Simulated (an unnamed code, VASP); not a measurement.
# Cross-check of Mg5Zn3O8 (Zn0.4Mg0.6O, cubic rock salt) between VASP and the unnamed code, part 2 of 2

One calculation is typed for both programs; each brings its own data sets. How far apart do they land? The cell is invented: As first built, before any earlier steps moved the atoms or strained the cell (in the runner's words): 1x1x2 conventional cells of the MgO type (16 atoms: 8 O, 5 Mg, 3 Zn); Mg/Zn share their sites, the best of 600 random draws by like-pair counts in two shells; start lattice by linear mixing of the end members' cells; atoms moved at random by 0.02 A. It may not be a known or stable phase. The cell is taken from a series of runs on this material, whose earlier steps may have relaxed, scaled, displaced or heated it; both programs get it as it stands.

VASP 6.6.1 and the unnamed code.

So far: Set-up; the unnamed code: relaxation of cell and atoms, PBE.

## Step 3: VASP: relaxation of cell and atoms, PBE

Level of this step: PBE; plane waves and PAW (O, Mg, Zn); invented cell (VASP).

The same cell, functional and mesh now go to VASP, with its own data sets.

Lines of VASP's logs that name or quote its potential files are left out.

The input, INCAR:

```
SYSTEM = Mg5Zn3O8
PREC = Accurate
ENCUT = 600
EDIFF = 1E-07
NELM = 120
ISMEAR = 0
SIGMA = 0.01
LREAL = .FALSE.
ALGO = Normal
GGA = PE
NBANDS = 63
LORBIT = 11
LWAVE = .FALSE.
LCHARG = .FALSE.
ISIF = 3
ISYM = 0
IBRION = 2
NSW = 80
EDIFFG = -0.005
LASPH = .TRUE.
GGA_COMPAT = .FALSE.
NELMIN = 4
EFERMI = MIDGAP
KPAR = 4
```

The input, POSCAR:

```
Mg5Zn3O8
1.0
    4.2845300000      0.0000000000      0.0000000000
    0.0000000000      4.2845300000      0.0000000000
    0.0000000000      0.0000000000      8.5690700000
O Mg Zn
8 5 3
Direct
    0.5022900000      0.9976500000      0.0019100000
    0.5038400000      0.4979900000      0.2514700000
    0.0017900000      0.0016800000      0.2471000000
    0.0059600000      0.5030400000      0.9999500000
    0.5016400000      0.0015800000      0.4993000000
    0.4973000000      0.5004700000      0.7486200000
    0.9977600000      0.9945900000      0.7493600000
    0.0047000000      0.5010100000      0.5001200000
    0.4985400000      0.4980300000      0.9965200000
    0.0077200000      0.9966200000      0.4965100000
    0.0018700000      0.5011900000      0.7487900000
    0.4931300000      0.9935700000      0.7536600000
    0.4994500000      0.4969500000      0.5043400000
    0.9974600000      0.9956900000      0.0012700000
    0.0017100000      0.5072900000      0.2463700000
    0.5013400000      0.9920900000      0.2510700000
```

The input, KPOINTS:

```
Points of the shifted mesh
108
Reciprocal
 0.0833333333  0.0833333333  0.0000000000 1
 0.0833333333  0.0833333333  0.3333333333 1
 0.0833333333  0.0833333333  0.6666666667 1
 0.0833333333  0.2500000000  0.0000000000 1
 0.0833333333  0.2500000000  0.3333333333 1
 0.0833333333  0.2500000000  0.6666666667 1
 0.0833333333  0.4166666667  0.0000000000 1
 0.0833333333  0.4166666667  0.3333333333 1
 0.0833333333  0.4166666667  0.6666666667 1
 0.0833333333  0.5833333333  0.0000000000 1
 0.0833333333  0.5833333333  0.3333333333 1
 0.0833333333  0.5833333333  0.6666666667 1
 0.0833333333  0.7500000000  0.0000000000 1
 0.0833333333  0.7500000000  0.3333333333 1
 0.0833333333  0.7500000000  0.6666666667 1
 0.0833333333  0.9166666667  0.0000000000 1
 0.0833333333  0.9166666667  0.3333333333 1
 0.0833333333  0.9166666667  0.6666666667 1
 0.2500000000  0.0833333333  0.0000000000 1
 0.2500000000  0.0833333333  0.3333333333 1
 0.2500000000  0.0833333333  0.6666666667 1
 0.2500000000  0.2500000000  0.0000000000 1
 0.2500000000  0.2500000000  0.3333333333 1
 0.2500000000  0.2500000000  0.6666666667 1
 0.2500000000  0.4166666667  0.0000000000 1
 0.2500000000  0.4166666667  0.3333333333 1
 0.2500000000  0.4166666667  0.6666666667 1
 0.2500000000  0.5833333333  0.0000000000 1
 0.2500000000  0.5833333333  0.3333333333 1
 0.2500000000  0.5833333333  0.6666666667 1
 0.2500000000  0.7500000000  0.0000000000 1
 0.2500000000  0.7500000000  0.3333333333 1
 0.2500000000  0.7500000000  0.6666666667 1
 0.2500000000  0.9166666667  0.0000000000 1
 0.2500000000  0.9166666667  0.3333333333 1
 0.2500000000  0.9166666667  0.6666666667 1
 0.4166666667  0.0833333333  0.0000000000 1
 0.4166666667  0.0833333333  0.3333333333 1
 0.4166666667  0.0833333333  0.6666666667 1
 0.4166666667  0.2500000000  0.0000000000 1
 0.4166666667  0.2500000000  0.3333333333 1
 0.4166666667  0.2500000000  0.6666666667 1
 0.4166666667  0.4166666667  0.0000000000 1
 0.4166666667  0.4166666667  0.3333333333 1
 0.4166666667  0.4166666667  0.6666666667 1
 0.4166666667  0.5833333333  0.0000000000 1
 0.4166666667  0.5833333333  0.3333333333 1
 0.4166666667  0.5833333333  0.6666666667 1
 0.4166666667  0.7500000000  0.0000000000 1
 0.4166666667  0.7500000000  0.3333333333 1
 0.4166666667  0.7500000000  0.6666666667 1
 0.4166666667  0.9166666667  0.0000000000 1
 0.4166666667  0.9166666667  0.3333333333 1
 0.4166666667  0.9166666667  0.6666666667 1
 0.5833333333  0.0833333333  0.0000000000 1
 0.5833333333  0.0833333333  0.3333333333 1
 0.5833333333  0.0833333333  0.6666666667 1
 0.5833333333  0.2500000000  0.0000000000 1
 0.5833333333  0.2500000000  0.3333333333 1
 0.5833333333  0.2500000000  0.6666666667 1
 0.5833333333  0.4166666667  0.0000000000 1
 0.5833333333  0.4166666667  0.3333333333 1
 0.5833333333  0.4166666667  0.6666666667 1
 0.5833333333  0.5833333333  0.0000000000 1
 0.5833333333  0.5833333333  0.3333333333 1
 0.5833333333  0.5833333333  0.6666666667 1
 0.5833333333  0.7500000000  0.0000000000 1
 0.5833333333  0.7500000000  0.3333333333 1
 0.5833333333  0.7500000000  0.6666666667 1
 0.5833333333  0.9166666667  0.0000000000 1
 0.5833333333  0.9166666667  0.3333333333 1
 0.5833333333  0.9166666667  0.6666666667 1
 0.7500000000  0.0833333333  0.0000000000 1
 0.7500000000  0.0833333333  0.3333333333 1
 0.7500000000  0.0833333333  0.6666666667 1
 0.7500000000  0.2500000000  0.0000000000 1
 0.7500000000  0.2500000000  0.3333333333 1
 0.7500000000  0.2500000000  0.6666666667 1
 0.7500000000  0.4166666667  0.0000000000 1
 0.7500000000  0.4166666667  0.3333333333 1
 0.7500000000  0.4166666667  0.6666666667 1
 0.7500000000  0.5833333333  0.0000000000 1
 0.7500000000  0.5833333333  0.3333333333 1
 0.7500000000  0.5833333333  0.6666666667 1
 0.7500000000  0.7500000000  0.0000000000 1
 0.7500000000  0.7500000000  0.3333333333 1
 0.7500000000  0.7500000000  0.6666666667 1
 0.7500000000  0.9166666667  0.0000000000 1
 0.7500000000  0.9166666667  0.3333333333 1
 0.7500000000  0.9166666667  0.6666666667 1
 0.9166666667  0.0833333333  0.0000000000 1
 0.9166666667  0.0833333333  0.3333333333 1
 0.9166666667  0.0833333333  0.6666666667 1
 0.9166666667  0.2500000000  0.0000000000 1
 0.9166666667  0.2500000000  0.3333333333 1
 0.9166666667  0.2500000000  0.6666666667 1
 0.9166666667  0.4166666667  0.0000000000 1
 0.9166666667  0.4166666667  0.3333333333 1
 0.9166666667  0.4166666667  0.6666666667 1
 0.9166666667  0.5833333333  0.0000000000 1
 0.9166666667  0.5833333333  0.3333333333 1
 0.9166666667  0.5833333333  0.6666666667 1
 0.9166666667  0.7500000000  0.0000000000 1
 0.9166666667  0.7500000000  0.3333333333 1
 0.9166666667  0.7500000000  0.6666666667 1
 0.9166666667  0.9166666667  0.0000000000 1
 0.9166666667  0.9166666667  0.3333333333 1
 0.9166666667  0.9166666667  0.6666666667 1
```

Potentials, in the order of the species: O, Mg and Zn (PBE family, release 64).

On the command line:

```sh
> mpirun -np 4 vasp_std
```

Numbers of over 12 decimals in the logs are rounded to 6 here.

The log of the run:

```text
[banner, memory and clock lines left out]
running    4 mpi-ranks, on    1 nodes
 distrk:  each k-point on    1 cores,    4 groups
 distr:  one band on    1 cores,    1 groups

 POSCAR found type information on POSCAR O MgZn
 POSCAR found :  3 types and      16 ions
 LDA part: xc-table for (Slater+PW92), standard interpolation
 POSCAR, INCAR and KPOINTS ok, starting setup
 FFT: planning ... GRIDC
 FFT: planning ... GRID_SOFT
 FFT: planning ... GRID
 WAVECAR not read
 entering main loop
       N       E                     dE             d eps       ncg     rms          rms(c)
DAV:   1     0.113456269748E+04    0.11346E+04   -0.46418E+04 13608   0.198E+03
DAV:   2     0.105805484144E+03   -0.10288E+04   -0.94461E+03 14168   0.516E+02
DAV:   3    -0.868485336499E+02   -0.19265E+03   -0.18750E+03 15196   0.205E+02
DAV:   4    -0.979769350917E+02   -0.11128E+02   -0.11038E+02 16516   0.530E+01
DAV:   5    -0.981284479453E+02   -0.15151E+00   -0.15112E+00 16401   0.669E+00    0.227E+01
DAV:   6    -0.849022567142E+02    0.13226E+02   -0.38716E+01 21212   0.703E+01    0.117E+01
DAV:   7    -0.855636234193E+02   -0.66137E+00   -0.97160E+00 15689   0.152E+01    0.801E+00
DAV:   8    -0.856038895897E+02   -0.40266E-01   -0.22495E+00 20350   0.113E+01    0.290E+00
DAV:   9    -0.854093714168E+02    0.19452E+00   -0.49151E-01 21362   0.925E+00    0.117E+00
DAV:  10    -0.853970265420E+02    0.12345E-01   -0.21656E-01 18880   0.257E+00    0.160E-01
DAV:  11    -0.853988078412E+02   -0.17813E-02   -0.16274E-02 16265   0.737E-01    0.139E-01
DAV:  12    -0.853989758796E+02   -0.16804E-03   -0.71622E-04 18392   0.616E-01    0.108E-01
DAV:  13    -0.853988447278E+02    0.13115E-03   -0.78881E-04 20609   0.319E-01    0.229E-02
DAV:  14    -0.853988602513E+02   -0.15523E-04   -0.16036E-04 18888   0.104E-01    0.880E-03
DAV:  15    -0.853988618450E+02   -0.15937E-05   -0.27807E-05 15810   0.274E-02    0.570E-03
DAV:  16    -0.853988612023E+02    0.64267E-06   -0.40257E-06 16768   0.162E-02    0.198E-03
DAV:  17    -0.853988612487E+02   -0.46357E-07   -0.47292E-07 14178   0.914E-03
   1 F= -.85398861E+02 E0= -.85398861E+02  d E =-.853989E+02
[... from here on, the cycles between the ionic steps are left out ...]
   2 F= -.85489326E+02 E0= -.85489326E+02  d E =-.904647E-01
   3 F= -.85493787E+02 E0= -.85493787E+02  d E =-.949255E-01
   4 F= -.85510918E+02 E0= -.85510918E+02  d E =-.171317E-01
   5 F= -.85513566E+02 E0= -.85513566E+02  d E =-.197793E-01
   6 F= -.85515681E+02 E0= -.85515681E+02  d E =-.211468E-02
   7 F= -.85515685E+02 E0= -.85515685E+02  d E =-.211938E-02
   8 F= -.85516560E+02 E0= -.85516560E+02  d E =-.874862E-03
   9 F= -.85516657E+02 E0= -.85516657E+02  d E =-.971461E-03
  10 F= -.85516829E+02 E0= -.85516829E+02  d E =-.172500E-03
  11 F= -.85516873E+02 E0= -.85516873E+02  d E =-.216460E-03
  12 F= -.85516918E+02 E0= -.85516918E+02  d E =-.448204E-04
  13 F= -.85516918E+02 E0= -.85516918E+02  d E =-.451124E-04
 curvature:  -1.37 expect dE=-0.316E-04 dE for cont linesearch -0.510E-07
 trial: gam= 0.23328 g(F)=  0.177E-04 g(S)=  0.534E-05 ort = 0.180E-05 (trialstep = 0.158E+01)
 search vector abs. value=  0.287E-04
 bond charge predicted
       N       E                     dE             d eps       ncg     rms          rms(c)
DAV:   1    -0.855169650351E+02   -0.46478E-04   -0.14409E-02 13622   0.620E-01    0.540E-02
DAV:   2    -0.855169503951E+02    0.14640E-04   -0.47553E-04 18880   0.174E-01    0.210E-02
DAV:   3    -0.855169448273E+02    0.55678E-05   -0.10462E-05 20034   0.329E-02    0.116E-02
DAV:   4    -0.855169430098E+02    0.18175E-05   -0.48494E-06 20800   0.168E-02    0.233E-03
DAV:   5    -0.855169431398E+02   -0.12997E-06   -0.13938E-06 15442   0.696E-03    0.123E-03
DAV:   6    -0.855169431216E+02    0.18104E-07   -0.26355E-08  9072   0.282E-03
  14 F= -.85516943E+02 E0= -.85516943E+02  d E =-.246217E-04
 trial-energy change:   -0.000025  1 .order   -0.000022   -0.000037   -0.000007
 step:   1.7965(harm=  1.9297)  dis= 0.00044  next Energy=   -85.516944 (dE=-0.251E-04)
 reached required accuracy - stopping structural energy minimisation
```

Hardware: 4 MPI ranks of Intel Xeon 6975P-C (Granite Rapids), shared host.

OUTCAR, selected parts (step 3):

```text
ion  position               nearest neighbor table
   1  0.502  0.998  0.002-  14 2.12  12 2.13  16 2.14   9 2.14   9 2.14  14 2.16
   2  0.504  0.498  0.251-  16 2.12  15 2.13  15 2.15  13 2.17  16 2.17   9 2.18
   3  0.002  0.002  0.247-  14 2.11  15 2.12  10 2.14  16 2.14  16 2.14  15 2.17
   4  0.006  0.503  1.000-   9 2.11  14 2.11  15 2.11  11 2.15  14 2.17   9 2.17
   5  0.502  0.002  0.499-  10 2.12  13 2.12  16 2.13  13 2.16  10 2.17  12 2.18
   6  0.497  0.500  0.749-  13 2.09  12 2.11  11 2.12   9 2.12  11 2.16  12 2.17
   7  0.998  0.995  0.749-  11 2.11  12 2.12  14 2.16  12 2.16  10 2.17  11 2.17
   8  0.005  0.501  0.500-  13 2.12  10 2.12  11 2.13  10 2.16  13 2.17  15 2.17
   9  0.499  0.498  0.997-   4 2.11   6 2.12   1 2.14   1 2.14   4 2.17   2 2.18  12 2.97  12 3.00
                            11 3.01  15 3.02  14 3.02  11 3.03  14 3.03  14 3.03  15 3.04  16 3.04
  10  0.008  0.997  0.497-   5 2.12   8 2.12   3 2.14   8 2.16   7 2.17   5 2.17  16 2.98  15 3.00
                            13 3.00  13 3.01  16 3.02  11 3.03  12 3.03  13 3.05  13 3.06  11 3.06
  11  0.002  0.501  0.749-   7 2.11   6 2.12   8 2.13   4 2.15   6 2.16   7 2.17  12 2.98  13 2.99
                            13 3.00   9 3.01   9 3.03  12 3.03  14 3.03  10 3.03  12 3.03  10 3.06
  12  0.493  0.994  0.754-   6 2.11   7 2.12   1 2.13   7 2.16   6 2.17   5 2.18   9 2.97  11 2.98
                             9 3.00  14 3.00  13 3.02  11 3.03  14 3.03  10 3.03  11 3.03  13 3.04
  13  0.499  0.497  0.504-   6 2.09   8 2.12   5 2.12   5 2.16   8 2.17   2 2.17  11 2.99  11 3.00
                            10 3.00  10 3.01  12 3.02  16 3.03  12 3.04  10 3.05  10 3.06  16 3.06
  14  0.997  0.996  0.001-   3 2.11   4 2.11   1 2.12   7 2.16   1 2.16   4 2.17  15 2.96  12 3.00
                            16 3.02   9 3.02   9 3.03  11 3.03  12 3.03   9 3.03  15 3.04  16 3.04
  15  0.002  0.507  0.246-   4 2.11   3 2.12   2 2.13   2 2.15   3 2.17   8 2.17  14 2.96  16 2.98
                            16 2.99  10 3.00   9 3.02  14 3.04   9 3.04  10 3.06  13 3.07  13 3.09
  16  0.501  0.992  0.251-   2 2.12   5 2.13   1 2.14   3 2.14   3 2.14   2 2.17  10 2.98  15 2.98
                            15 2.99  14 3.02  10 3.02  13 3.03   9 3.04  14 3.04  13 3.06   9 3.08

   k-points           NKPTS =    108   k-points in BZ     NKDIM =    108   number of bands    NBANDS=     63

   dimension x,y,z NGX =    36 NGY =   36 NGZ =   70
   dimension x,y,z NGXF=    72 NGYF=   72 NGZF=  140

   ENCUT  =  600.0 eV  44.10 Ry    6.64 a.u.   8.56  8.56 17.11*2*pi/ulx,y,z

   NELECT =      94.0000    total number of electrons

 k-points in reciprocal lattice and weights: Points of the shifted mesh
   0.08333333  0.08333333  0.00000000       0.009
   0.08333333  0.08333333  0.33333333       0.009
   0.08333333  0.08333333  0.66666667       0.009
   0.08333333  0.25000000  0.00000000       0.009
   0.08333333  0.25000000  0.33333333       0.009
   0.08333333  0.25000000  0.66666667       0.009
   0.08333333  0.41666667  0.00000000       0.009
   0.08333333  0.41666667  0.33333333       0.009
   0.08333333  0.41666667  0.66666667       0.009
[...]
0.91666667  0.91666667  0.33333333       0.009
   0.91666667  0.91666667  0.66666667       0.009

 average (electrostatic) potential at core
       1 -70.6630       2 -70.8283       3 -70.9039       4 -70.6625       5 -70.3751
       6 -70.2103       7 -70.3353       8 -70.3757       9 -35.9888      10 -35.8856
      11 -35.8614      12 -35.8614      13 -35.9609      14 -33.9616      15 -33.9705
      16 -33.9705

 E-fermi :   4.4557

 k-point     1 :       0.0833    0.0833    0.0000
  band No.  band energies     occupation
    ...
     43       1.7514      2.00000
     44       1.7652      2.00000
     45       2.0326      2.00000
     46       2.2527      2.00000
     47       2.3601      2.00000
     48       5.7224      0.00000
     49       8.0631      0.00000
     50       8.5668      0.00000
     51       9.4859      0.00000
     52      10.7550      0.00000
    ...

 k-point     2 :       0.0833    0.0833    0.3333
  band No.  band energies     occupation
    ...
     43       1.4594      2.00000
     44       1.9504      2.00000
     45       2.1412      2.00000
     46       2.3243      2.00000
     47       2.3250      2.00000
     48       6.2097      0.00000
     49       7.6496      0.00000
     50       8.6787      0.00000
     51       9.3253      0.00000
     52      11.1532      0.00000
    ...

 k-point     3 :       0.0833    0.0833    0.6667
  band No.  band energies     occupation
    ...
     43       1.4588      2.00000
     44       1.9504      2.00000
     45       2.1409      2.00000
     46       2.3243      2.00000
     47       2.3250      2.00000
     48       6.2096      0.00000
     49       7.6496      0.00000
     50       8.6786      0.00000
     51       9.3255      0.00000
     52      11.1530      0.00000
    ...

  Total        0.0107819      0.0107128      0.0029360      0.0000218     -0.0006387     -0.0000916
  in kB        0.1100387      0.1093341      0.0299646      0.0002223     -0.0065182     -0.0009344
  external PRESSURE =       0.0831125 kB  Pullay stress =       0.0000000 kB

  energy-cutoff  :      600.00
  volume of cell :      156.99
      direct lattice vectors                 reciprocal lattice vectors
     4.281205338 -0.000001347  0.000063237     0.233579079  0.000000073 -0.000003457
    -0.000001338  4.281202179  0.000034424     0.000000074  0.233579251 -0.000001887
     0.000126758  0.000069196  8.565001762    -0.000001725 -0.000000939  0.116754208

 POSITION                                       TOTAL-FORCE (eV/Angst)
 -----------------------------------------------------------------------------------
      2.14463      4.27584      8.53655         0.001306     -0.000579      0.001446
      2.14549      2.13566      2.13516        -0.000514     -0.002110     -0.000599
      0.00520      4.27588      2.16914        -0.002319      0.000688      0.000337
      0.00409      2.13489      8.53686         0.000805      0.000907     -0.000071
      2.14518      4.27582      4.30957         0.000055      0.000161     -0.000999
      2.14482      2.13506      6.42934         0.000241     -0.000713      0.002072
      0.00422      4.27539      6.38423         0.000488      0.001530      0.000861
      0.00447      2.13513      4.30985         0.000723     -0.000480     -0.002683
      2.14443      2.13508      0.00495         0.001897     -0.000167      0.001210
      0.00467      4.27564      4.27794        -0.000222      0.000329     -0.000065
      0.00414      2.13465      6.42251         0.001178      0.002125     -0.000462
      2.14490      4.27562      6.42221        -0.000326     -0.000390      0.001057
      2.14519      2.13520      4.27985        -0.000244      0.000055     -0.001331
      0.00388      4.27535      8.54994         0.002429      0.001398     -0.002080
      0.00518      2.13544      2.14354        -0.002021     -0.000914     -0.000982
      2.14609      4.27636      2.14287        -0.003476     -0.001838      0.002290
 -----------------------------------------------------------------------------------
    total drift:                               -0.001795      0.002020      0.000820

  FREE ENERGIE OF THE ION-ELECTRON SYSTEM (eV)
  ---------------------------------------------------
  free  energy   TOTEN  =       -85.5169431216 eV

  energy  without entropy=      -85.5169431216  energy(sigma->0) =      -85.51694312

 reached required accuracy - stopping structural energy minimisation

 total charge
# of ion       s       p       d       tot
------------------------------------------
    1        1.549   3.484   0.000   5.033
    2        1.553   3.468   0.000   5.020
    3        1.556   3.450   0.000   5.006
    4        1.549   3.484   0.000   5.033
    5        1.542   3.519   0.000   5.061
    6        1.538   3.535   0.000   5.073
    7        1.542   3.520   0.000   5.062
    8        1.542   3.519   0.000   5.061
    9        0.140   0.159   0.069   0.368
   10        0.142   0.165   0.072   0.379
   11        0.143   0.165   0.072   0.380
   12        0.143   0.165   0.072   0.380
   13        0.140   0.161   0.069   0.370
   14        0.405   0.401   9.908  10.715
   15        0.405   0.400   9.910  10.714
   16        0.405   0.400   9.910  10.714
--------------------------------------------------
tot         14.292  29.994  30.080  74.366

[... 3 further parts left out ...]
```

## Step 4: Side by side

Known differences besides the potentials themselves: fixed occupations in the unnamed code, narrow Gaussian smearing in VASP; the data sets hold 134 valence electrons in the unnamed code (on its default PAW (the set named soft_2) files) and 94 in VASP; the cutoff is 420 eV in the unnamed code and 600 eV in VASP; the unnamed code adds a Pulay correction to the stress that steers its cell, VASP none. Total energies have different zeros and are not compared.

Compared:

```
                                         quantity  unnamed   VASP  difference
                                      volume (Å³)  157.32  156.99     +0.21 %
edge a after relaxation, in the typed setting (Å)   4.285   4.281     +0.09 %
edge c after relaxation, in the typed setting (Å)   8.567   8.565     +0.02 %
```

## Step 5: Results

```yaml
difference_in_volume_relaxation_of_cell_and_atoms_pbe: 0.21 %
```

The difference in volume is 0.21 % (relaxation of cell and atoms, PBE), within the 1.2 % picked in this series as the mark of a large difference, as far as the stopping tolerances let one tell. The data sets hold unlike numbers of valence electrons (134 in the unnamed code and 94 in VASP), so part of the differences may come from the potentials. 1 further pair of this series is not shown here. How closely two codes agree says nothing of how well the functional describes the real material.

[Lines on the potential files, build, host, timing and source positions are cut from VASP's logs without a mark.]

[Logs are printed without paths, hosts, clocks, repeated set-up lines and the standing remarks that a program may print on its own settings, such as how far it seeks lower states.]

[Hosts, paths, dates, database ids (printed as entryN), source tags and the programs' standing remarks are cut or masked in the printed files.]

[VASP runs that did not converge can be left out without a line of their own.]
